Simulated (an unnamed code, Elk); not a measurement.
## Bands of NiHg

```
CELL_PARAMETERS angstrom
3.10170 0.00000 0.00000
0.00000 3.10170 0.00000
0.00000 0.00000 3.25815
ATOMIC_POSITIONS crystal
Ni 0.50000 0.50000 0.50000
Hg 0.00000 0.00000 0.00000
```

Atom numbers follow the list: Ni1, Hg2.

The cell is the one relaxed in the Materials Project (mp-1057320), not relaxed further here; entries there can be hypothetical.

Spin polarisation is left out, and whether a magnetic state lies lower isn't shown here.

No spin–orbit coupling, which matters for the heavy atoms here.

Theory: Elk 11.2.3 with local patches, DFT, PBE, all-electron APW+lo, Dirac cores, scalar-relativistic bands.

Numerical set-up: a Γ-centred 11×11×10 k mesh, Fermi–Dirac smearing of 0.0272 eV, R·Kmax = 8 on the mean sphere radius, lmax = 10, no spin polarisation; the unnamed code's LAPW agrees with Elk's plain run of this crystal in finding no gap (where the two part, Elk's levels and gaps are left out).

Points in fractions of the reciprocal vectors of this cell: Γ (0, 0, 0), X (0, 0.5, 0), M (0.5, 0.5, 0), Z (0, 0, 0.5), R (0, 0.5, 0.5), A (0.5, 0.5, 0.5). The path joins them by straight lines in the order Γ–X–M–Γ–Z–R–A–Z–X; legs that retrace an earlier one aren't tabulated. Energies are in eV from the Fermi level.

(1) List the levels at R between -20 and 10 eV.

(2) List the levels at Z between -20 and 10 eV.

(3) List the levels at X between -20 and 10 eV.

(4) What is the band gap?

Results:

(1) -8.48, -8.08, -7.23, -7.13, -6.03, -3.30, -1.37, -1.25, -1.23, -0.65, -0.61, -0.53, 1.84, 3.81.

(2) -8.39, -8.07, -7.05 (×2), -6.46, -5.06, -4.74, -1.80, -1.28 (×2), -0.80, -0.43.

(3) -8.20, -7.86, -7.29, -7.12, -6.53, -4.83, -4.13, -1.75, -1.45, -1.28, -0.87, -0.16.

(4) none: bands cross the Fermi level, a metal.

Wall times with 2 atoms in the input: unnamed code, 65 s on one thread of Arm Neoverse V1. Some hosts were shared with other jobs. The unnamed code was a development build.
